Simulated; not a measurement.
**SiS2 and SiO2 in the cadmium chloride type**

The calculation used DFT PBE+D3(BJ), scalar-relativistic, plane waves, PAW. Settings: cutoff 420 eV, Γ-centred meshes spaced at most about 0.3 Å⁻¹ (2π included), Gaussian smearing. No spin polarisation.

The zero of energy is the elements' standard structures at the same level (O₂ as a molecule); no fitted shifts are applied.

SiS2 in the cadmium chloride type (R-3m (No. 166); invented) has a = 3.269 Å, c = 17.443 Å, 17.93 Å³/atom, shortest distance 2.30 Å (Si–S), formation energy -0.641 eV/atom, a gap of 1.11 eV on its mesh:

```yaml
crystal:
  lattice:
    - [1.63440, 0.94362, 5.81428]
    - [-1.63440, 0.94362, 5.81428]
    - [0.00000, -1.88724, 5.81428]
  atoms:
    - { symbol: Si, position: [0.50000, 0.50000, 0.50000] }
    - { symbol: S, position: [0.75757, 0.75757, 0.75757] }
    - { symbol: S, position: [0.24243, 0.24243, 0.24243] }
```

Problem. Predict cell, gap and energy of SiO2 in the same type.

Solution. SiO2 (invented) has a = 2.687 Å, c = 13.714 Å, 9.53 Å³/atom, shortest distance 1.80 Å (Si–O), formation energy -2.538 eV/atom, a gap of 6.17 eV on its mesh. The volume per atom changes by -46.9 % and the formation energy by -1.896 eV/atom (from unrounded values). The gap widens by 5.06 eV. The covalent radius goes from 1.05 Å (S) to 0.66 Å (O), a change of -0.39 Å, and the nearest contact of that site goes from 2.30 Å (S–Si) to 1.80 Å (O–Si); the electronegativity goes from 2.58 to 3.44. The lowest form of SiS2 computed here is another, P2_1/c (Materials Project), 31 meV/atom lower. The form on record in the Crystallography Open Database, in Ibam, lies 10 meV/atom above it. The lowest form of SiO2 computed here is another, P3_221 (COD), 270 meV/atom lower.

```cif
data_structure
_symmetry_space_group_name_H-M 'R-3m:H'
_symmetry_Int_Tables_number 166
_cell_length_a 2.6873
_cell_length_b 2.6873
_cell_length_c 13.7141
_cell_angle_alpha 90.000
_cell_angle_beta 90.000
_cell_angle_gamma 120.000
_cell_volume 85.77
loop_
_atom_site_label
_atom_site_type_symbol
_atom_site_symmetry_multiplicity
_atom_site_Wyckoff_symbol
_atom_site_fract_x
_atom_site_fract_y
_atom_site_fract_z
_atom_site_occupancy
Si1 Si 3 b 0.66667 0.33333 0.83333 1
O1 O 6 c 0.00000 0.00000 0.76662 1
```

Kohn–Sham gaps at this level usually fall short of measured ones. A cell with a lower form of its own composition isn't stable at this level. Some types were kept out of the candidates beforehand, so the set may lack a known form.
